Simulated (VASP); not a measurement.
Te2Pd: single point with HSE06

Crystal: Te2Pd.

```xyz
6
Lattice="4.0280 0.0000 0.0000 -2.0140 3.4884 5.1180 0.0000 0.0000 10.2360" Properties=species:S:1:pos:R:3 pbc="T T T"
Pd    0.0000    0.0000    0.0000
Pd    0.0000    0.0000    5.1180
Te    0.0000    2.3256   11.5155
Te    2.0140    1.1628    3.8385
Te    0.0000    2.3256    6.3975
Te    2.0140    1.1628    8.9565
```

* Program: VASP 6.6.1
* Task: single point
* Functional: HSE06
* Potentials or basis: VASP PAW PBE potentials, release 64 (Pd, Te)
* Cutoff: 450 eV
* k mesh: 3 × 3 × 2
* Occupations: gaussian, width 0.05 eV
* Spin: collinear spin, antiferromagnetic start
* Starting moments: [0.5, -0.5, 0.0, 0.0, 0.0, 0.0] μB
* Grid for exact exchange (PRECFOCK): Fast
* Screening parameter: 0.2 1/A
* Further INCAR settings: ALGO = Normal; EDIFF = 1e-07

```
Pressure                                              : 3.4 GPa
Largest force                                         : 0.868 eV/Å
Band gap on the k mesh                                : none (metal or under the smearing width)
Net moment                                            : 0.00 μB per cell
Valence electrons inside the program's atomic spheres : Pd 9.83; Te 3.41
```

Forces on the atoms (eV/Å):
```
Pd   0.000  0.000  0.000
Pd   0.000  0.000  0.000
Te   0.000  0.207  0.843
Te   0.000 -0.207 -0.843
Te   0.000  0.207  0.843
Te   0.000 -0.207 -0.843
```

Stress tensor (GPa, compression positive):
```
3.94 0.00 0.00
0.00 2.69 0.03
0.00 0.03 3.52
```

Levels at points of the mesh, in eV from the Fermi level:
Spin up:
| k point | band 19 | band 20 | band 21 | band 22 | band 23 | band 24 | band 25 | band 26 |
| --- | --- | --- | --- | --- | --- | --- | --- | --- |
| (0.00, 0.00, 0.00) | -0.20 | -0.10 | 0.06 | 0.83 | 1.25 | 1.31 | 1.84 | 2.42 |
| (0.00, 0.00, 0.50) | -1.91 | -1.91 | -1.75 | -1.75 | 2.40 | 2.40 | 2.48 | 2.48 |
Spin down:
| k point | band 20 | band 21 | band 22 | band 23 | band 24 | band 25 |
| --- | --- | --- | --- | --- | --- | --- |
| (0.00, 0.00, 0.00) | -0.10 | 0.06 | 0.83 | 1.25 | 1.31 | 1.84 |
| (0.00, 0.00, 0.50) | -1.91 | -1.75 | -1.75 | 2.40 | 2.40 | 2.48 |

Wall time 26 min on 1 thread of Intel(R) Xeon(R) 6975P-C (Granite Rapids), with other jobs on the host, peak memory 0.49 GiB.

Caveat: the k mesh is coarse (spacing up to 0.60 Å⁻¹), so the values aren't converged, least of all with exact exchange; the PAW data sets were made with another functional, which shifts forces and pressure a little. The run has no spin-orbit coupling, so splittings on Te are missing.
